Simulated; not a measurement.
**All-electron card of CdCl$_{2}$**

```
Cd Cl
1.0
     1.92673    1.11240    5.81921
    -1.92673    1.11240    5.81921
     0.00000   -2.22479    5.81921
Cd Cl
1 2
Direct
  0.00000 0.00000 0.00000
  0.75000 0.75000 0.75000
  0.25000 0.25000 0.25000
```

Atom numbers follow the list: Cd1, Cl2, Cl3.

The cell is COD entry 1011332, as deposited and not checked against the literature; nothing was relaxed. It is an old determination, and later ones may differ.

Methods: DFT, PBE, all-electron LAPW, scalar-relativistic; DFT, PBE, PAW with the program's default frozen-core files, scalar-relativistic; DFT, PBE, all-electron PAW with datasets made for the crystal, scalar-relativistic.

For LAPW: a Γ-centred 9×9×9 k mesh, Fermi–Dirac smearing of 0.01 eV, basis error target 0.5 meV/atom, no spin polarisation. PAW takes a cutoff of 420 eV at this cell. The crystal-made all-electron datasets (AE datasets) take a cutoff of 260 eV at this cell. The runs share mesh, smearing and spin set-up. Values come from LAPW unless marked.

No spin–orbit coupling: at heavy atoms the gradients can be off by tens of per cent for that reason.

- Pressure at this cell: 1.41 GPa
- Bader charges (from the PAW run): Cd1 +1.13, Cl2 -0.57 e
- Band gap: 3.41 eV, indirect from F (0.5, 0, 0.5) to Γ
- Löwdin charges (with 0.18 e of the cell spilling out of the atomic basis, so their sizes and signs hang on that basis): Cd1 1.34, Cl2 -0.58 e
- Stress xx, yy, zz (compression positive): 1.45, 1.45, 1.32 GPa
- Largest force: 0.097 eV/Å on Cl2
- Volume per atom: 24.94 Å³

(1) Predict this quantity. Field gradients Vzz (crystal-made datasets).

(2) Give the computed value. Smallest direct gap on the path.

Answers

(1) Cd1 1.75 (η = 0.00), Cl2 -2.76 (η = 0.00) in 10²¹ V/m².

(2) 3.61 eV.

Timing: 3 timed runs behind this (inputs of 3 atoms) took 28 to 48 s of wall time each, on one thread (processor not recorded). The program was a development build.
